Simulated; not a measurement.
**MnSe (F-43m): the held moment from field and pressure**

Geometry: a structure as deposited in COD; nothing is relaxed.

Functional, mesh and filling: PBE, 11×11×11 k mesh, Fermi–Dirac smearing of 0.03 eV. PAW means the program on its default frozen-core files. Site moments are integrated in spheres about the atoms.

The run was typed so:

```yaml
crystal:
  lattice:
    - [0.0, 2.91, 2.91]
    - [2.91, 0.0, 2.91]
    - [2.91, 2.91, 0.0]
  atoms:
    - { symbol: Mn, position: [0.0, 0.0, 0.0], spin: 4.0 }
    - { symbol: Se, position: [0.25, 0.25, 0.25] }
magnetization:
  spin_polarized: true
kpoints:
  mp_grid: { grid: [11, 11, 11] }
scf:
  occupations: { method: fermi_dirac, width: 0.03 }
  lower_state_search: "off"
hamiltonian:
  xc: pbe
  pseudopotentials: { kind: paw }
output:
  forces: true
  stress: true
  eigenvalues: true
  populations: true
  dos: { projected: true, de: 0.1, e_range: [-8, 5] }
  write_density: true
  write_potential: true
  elf: true
  volumetric_format: npy
```

Command: `dft run input.yaml --threads 1 --pin off --max-ram 3072MiB --backend cpu --events-out ev --progress --plain --runs-dir out`

The free run ends with 4.92 μB per cell. Further runs hold the cell's moment M by two Fermi levels; B is half their difference over μB, positive where the field raises M. Some of them:

| M (μB/cell) | B (T) | ΔF over the free run (meV/cell) | pressure (GPa) |
| --- | --- | --- | --- |
| 3.30 | -9425 | 602.0 | -6.7 |
| 4.43 | -5119 | 83.4 | -0.7 |
| 6.15 | 52743 | 3260.7 | 13.2 |

**Question.** Another run of the series gave B (T) = -6275, ΔF over the free run (meV/cell) = 1417.3, pressure (GPa) = -12.5. Which moment was held?
A. 1.62
B. 5.41
C. 7.38

**Answer.** A. M (μB/cell) = 1.62.

**Question.** Another run of the series gave B (T) = 48552, ΔF over the free run (meV/cell) = 1086.8, pressure (GPa) = 7.2. Which moment was held?
A. 7.38
B. 5.41
C. 1.62

**Answer.** B. M (μB/cell) = 5.41.

The whole series:

| M (μB/cell) | B (T) | ΔF over the free run (meV/cell) | pressure (GPa) |
| --- | --- | --- | --- |
| 1.62 | -6275 | 1417.3 | -12.5 |
| 3.30 | -9425 | 602.0 | -6.7 |
| 4.43 | -5119 | 83.4 | -0.7 |
| 5.41 | 48552 | 1086.8 | 7.2 |
| 6.15 | 52743 | 3260.7 | 13.2 |
| 7.38 | 61902 | 7312.5 | 23.6 |

The runs typed with the search for lower states off end where their start leads. None of this fixes the real material's magnetic order: only patterns that fit the cell were computed, at zero temperature, with a functional that can overstate moments.

Timing: 7 timed runs behind this (inputs of 2 atoms) took 14 to 21 s of wall time each (median 18 s), on one thread of Arm Neoverse V1. The hosts were shared, and the program was a development build.
